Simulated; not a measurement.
Runs of the program on In. It takes space group Im-3m (No. 229, cubic). Conventional cell: a = 3.765 Å, b = 3.765 Å, c = 3.765 Å, α = 90.00°, β = 90.00°, γ = 90.00°. In (site symmetry m-3m) is surrounded by 8 In at 3.26 Å. This isn't the form of In at room conditions, which is tetragonal.

| level | gap on the mesh (eV) | pressure (GPa) | relaxed volume (Å³/atom) |
| --- | --- | --- | --- |
| BLYP | none | 0.0 | 31.40 |
| RPBE | none | 0.0 | 29.15 |
| revPBE | none | 0.0 | (a) |
| PBEsol | none | 0.0 | (b) |
| LDA | none | 0.0 | 24.81 |

Alike in all rows: task relaxation of cell and atoms; potentials or basis built-in PAW; no spin polarisation; cell relaxed; k mesh 10 × 10 × 10; cutoff (eV) 420; smearing fermi-dirac 0.05 eV.

Task: Fill in the values left out.

Result: (a) 28.76; (b) 25.76.

Caveats: the plane-wave basis is chosen anew once the cell has moved, so the energies of steps on either side of that aren't comparable; the PAW data sets come from PBE, with cores solved anew for the run's functional, which leaves a small shift of forces and pressure; the volume moved by over 15 % (some runs).

A k mesh can miss the band edges, and the runs leave out spin-orbit coupling on In.

A gap of «none» marks a metal or a gap under the smearing width.

Runs at the PBE level aren't shown here.

Wall times: PBEsol cell relaxation, 2.6 s; LDA cell relaxation, 3.1 s; RPBE cell relaxation, 3.2 s; revPBE cell relaxation, 3.2 s; BLYP cell relaxation, 3.4 s. They ran on 2 threads of Arm Neoverse V1. This isn't a like-for-like benchmark. The hosts were shared, and the program was a development build.
